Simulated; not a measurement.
# Si: the effect of functional

Crystal: Si.

```xyz
1
Lattice="-1.6377 1.6377 1.3291 1.6377 -1.6377 1.3291 1.6377 1.6377 -1.3291" Properties=species:S:1:pos:R:3 pbc="T T T"
Si    0.0000    0.0000    0.0000
```

This isn't the form of Si at room conditions, which is diamond.

The cell isn't the ideal one: volume scaled by 1.02.

Alike in all runs:

```yaml
Program: an electronic-structure code
Task: single point
Potentials_or_basis: all-electron LAPW, scalar-relativistic
Basis_error_allowed: 0.001 eV/atom
k_mesh: 13 × 13 × 13
Occupations: fermi-dirac, width 0.05 eV
Spin: no spin polarisation
```

```csv
functional,cutoff,pressure (GPa)
LDA,151 eV (chosen from the basis error),-2.0
PBEsol,150 eV (chosen from the basis error),?
r2SCAN,150 eV (chosen from the basis error),-1.8
```

Q: What does the run with functional PBEsol give?

A: Pressure -1.0 GPa.

Runs at the PBE level aren't shown here.

Wall times: LDA single point, 8.1 s; PBEsol single point, 8.8 s; r2SCAN single point, 9.9 s. They ran on one thread of Arm Neoverse N1. Each time covers all that its run computed. The hosts were shared, so the times are rough. The program was a development build.
